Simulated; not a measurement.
One structure, 3 elements: V3Sn, Nb3Sn, Ta3Sn

Plane-wave DFT with scalar-relativistic PAW potentials, cutoff 420 eV, Γ-centred meshes chosen by cell and gap, Gaussian smearing with energies taken to zero width. Every cell was relaxed (cell and atoms) in a run of its own, within the symmetry of its start. Functional: PBE.

All members share space group Pm-3n and the same sites; only the element on one set of sites changes (V, Nb, Ta). Members needn't be the stable form of their composition. Energies over the elements, where given, are against the elements' standard states in the same functional (H₂, N₂, O₂ and halogens uncorrected, Hg as a solid). The first member:

Space group Pm-3n (No. 223). a = 4.962 Å, b = 4.962 Å, c = 4.962 Å, α = 90.00°, β = 90.00°, γ = 90.00°
| atom | site | symmetry | x | y | z |
| --- | --- | --- | --- | --- | --- |
| V | 6c | -4m.2 | 0.2500 | 0.0000 | 0.5000 |
| Sn | 2a | m-3. | 0.0000 | 0.0000 | 0.0000 |

Question: How do size, gap and binding change down the group?

Answer:
| compound | V (Å³/atom) | a (Å) | energy over elements (eV/atom) |
| --- | --- | --- | --- |
| V3Sn | 15.27 | 4.962 | -0.063 |
| Nb3Sn | 18.81 | 5.319 | -0.171 |
| Ta3Sn | 18.82 | 5.320 | -0.037 |

Over the series the volume grows at each step down the group; all are metallic on the mesh; binding against the elements is strongest for Nb. Ta is hardly larger than Nb here (18.82 against 18.81 Å³/atom), as one expects from the lanthanide contraction and relativistic shrinking of 6s.

Spin-orbit coupling is left out, which matters for the bands of heavy elements.

Cost: 7 timed runs behind this took 4.7 s to 1.9 min of wall time each (median 6.6 s), on one thread of Arm Neoverse V1 (where recorded). Launch command of the longest: `dft run input.yaml --threads 1 --pin off --max-ram 2560MiB --backend cpu --events-out ev --progress --plain --runs-dir out`. Some hosts were shared, and the program was a development build.
